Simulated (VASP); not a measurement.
The system is YSi2.

```
Y Si
1.0
     3.85000    0.00000    0.00000
    -1.92500    3.33420    0.00000
     0.00000    0.00000    4.14000
Y Si
1 2
Cartesian
  0.0000 0.0000 0.0000
  0.0000 2.2228 2.0700
  1.9250 1.1114 2.0700
```

Base run:

```yaml
Program: VASP 6.6.1
Functional: PBE
Potentials_or_basis: VASP PAW PBE potentials, release 64 (Y_sv, Si)
Cutoff: 520 eV
k_mesh: 6 × 6 × 5
Occupations: methfessel-paxton, width 0.1 eV
Spin: no spin polarisation
```

Its results: band gap on the k mesh none (metal or under the smearing width); pressure 10.6 GPa.

Problem. The run is repeated on the same cell with these changes: k mesh from 6 × 6 × 5 to 5 × 5 × 4; further incar settings from ALGO = Fast; EDIFF = 1e-07; NBANDS = 16 to ALGO = Normal; EDIFF = 1e-06; NBANDS = 16. What comes out?

Solution. Band gap on the k mesh none (metal or under the smearing width); pressure 11.1 GPa.

Caveats: some runs use coarse meshes.

Of two timed runs behind this (PBE single point; inputs of 3 atoms), the shorter took 8.4 s of wall time and the longer 32 s, on one MPI rank of Intel Xeon 6975P-C (Granite Rapids). Launch command: `mpirun -np 1 vasp_std > vasp.out`. The hosts were shared with other jobs.
